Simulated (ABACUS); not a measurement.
The system is Mo2C.

```xyz
3
Lattice="3.0560 0.0000 0.0000 -1.5280 2.6466 0.0000 0.0000 0.0000 4.6390" Properties=species:S:1:pos:R:3 pbc="T T T"
Mo    1.5280    0.8822    3.4803
Mo    0.0000    1.7644    1.1587
C     0.0000    0.0000    2.3195
```

The cell comes from a database or a generator and needn't be the stable form of this composition.

| Quantity | Value |
| --- | --- |
| Program | ABACUS 3.10.1 |
| Task | single point |
| Functional | PBEsol |
| Potentials or basis | PseudoDojo NC SR 0.4.1 PBEsol standard |
| Cutoff | 1116 eV |
| Density cutoff | 4463 eV |
| Basis | plane waves |
| k mesh | 10 × 10 × 6 |
| Occupations | fermi-dirac, width 0.05 eV |
| Spin | no spin polarisation |

On this cell: pressure -5.3 GPa; largest force 0.080 eV/Å; band gap on the k mesh none (metal or under the smearing width).

The same run follows on a disturbed copy (atoms moved at random, drawn with an rms of 0.05 Å):

```
CELL_PARAMETERS angstrom
3.05605 0.00000 0.00000
-1.52802 2.64662 0.00000
0.00000 0.00000 4.63896
ATOMIC_POSITIONS crystal
Mo 0.66399 0.32570 0.75906
Mo 0.33366 0.67430 0.24606
C 0.01016 0.01320 0.50049
```

Q: What does the disturbed cell give?

A: The energy (extrapolated to zero smearing) moves by +14.3 meV/atom; pressure -7.4 GPa; largest force 1.042 eV/Å; band gap on the k mesh none (metal or under the smearing width).

Forces in eV/Å, atoms in the order of the input:
```
Mo   0.030  0.431 -0.948
Mo   0.174  0.020  0.824
C   -0.205 -0.451  0.124
```

Stress tensor (GPa, compression positive):
```
-7.93 -0.16 -0.42
-0.16 -8.62  1.12
-0.42  1.12 -5.50
```

Caveats: there are fewer bands than atomic start orbitals, so a level may be missed at k points of high symmetry.

Timing: of two timed runs behind this (PBEsol single point; inputs of 3 atoms), the shorter took 22 s of wall time and the longer 84 s, on 4 MPI ranks of Intel Xeon Platinum 8488C (Sapphire Rapids). Launch command: `OMP_NUM_THREADS=1 mpirun -np 4 abacus > log`. The hosts were shared with other jobs.
